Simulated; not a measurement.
Wanted: the native input for a run.

```
Task                    : single point
Functional              : HSE06 form with a typed share of exact exchange
Potentials or basis     : built-in PAW
Cutoff                  : 420 eV (not typed: the program's choice for these potentials)
k mesh                  : 4 × 4 × 3
Occupations             : fermi-dirac, width 0.05 eV
Spin                    : no spin polarisation
Screening (1/Å)         : 0.6
Share of exact exchange : 0.25
```

The system is ZrSeS.

```
CELL_PARAMETERS angstrom
3.75002 0.00000 0.00000
-1.87501 3.24762 0.00000
0.00000 0.00000 6.23482
ATOMIC_POSITIONS crystal
Zr 0.00000 0.00000 0.01251
Se 0.66667 0.33333 0.75338
S 0.33333 0.66667 0.23411
```

The cell comes from a database or a generator and needn't be the stable form of this composition.

One way to write it, as run:

input

```
crystal:
  lattice:
    - [3.7500238339, 0.0, 0.0]
    - [-1.8750119169, 3.2476159049, 0.0]
    - [0.0, 0.0, 6.2348208942]
  atoms:
    - { symbol: Zr, position: [0.0, 0.0, 0.01250955] }
    - { symbol: Se, position: [0.6666666667, 0.3333333333, 0.75337843] }
    - { symbol: S, position: [0.3333333333, 0.6666666667, 0.23411203] }
hamiltonian:
  xc: { exchange: pbe, correlation: pbe, exx: { coeff: 0.25, omega: 0.6 } }
  pseudopotentials: { kind: paw }
kpoints:
  mp_grid: { grid: [4, 4, 3] }
scf:
  occupations: { method: fermi_dirac, width: 0.05 }
output:
  forces: true
  stress: true
  eigenvalues: true
  write_density: true
  write_potential: true
  elf: true
  volumetric_format: npy
```

Results of the run:

```yaml
Pressure: 0.2 GPa
Largest_force: 0.080 eV/Å
Band_gap_on_the_k_mesh: 0.97 eV, indirect (least direct gap 1.54 eV)
```

Caveat: the k mesh is coarse (spacing up to 0.48 Å⁻¹), so the values aren't converged, least of all with exact exchange; odd divisions of the mesh miss points on the zone boundary, where band edges often lie, so the gap on the mesh can be too wide; the PAW data sets come from PBE, with cores solved anew for the run's functional, which leaves a small shift of forces and pressure; the thresholds are loose for stress.

It took 14 s on 1 × NVIDIA H100 80GB HBM3 with 2 threads of AMD EPYC 7R13 Processor (Zen 3) (shared host), peak memory 2.2 GiB.
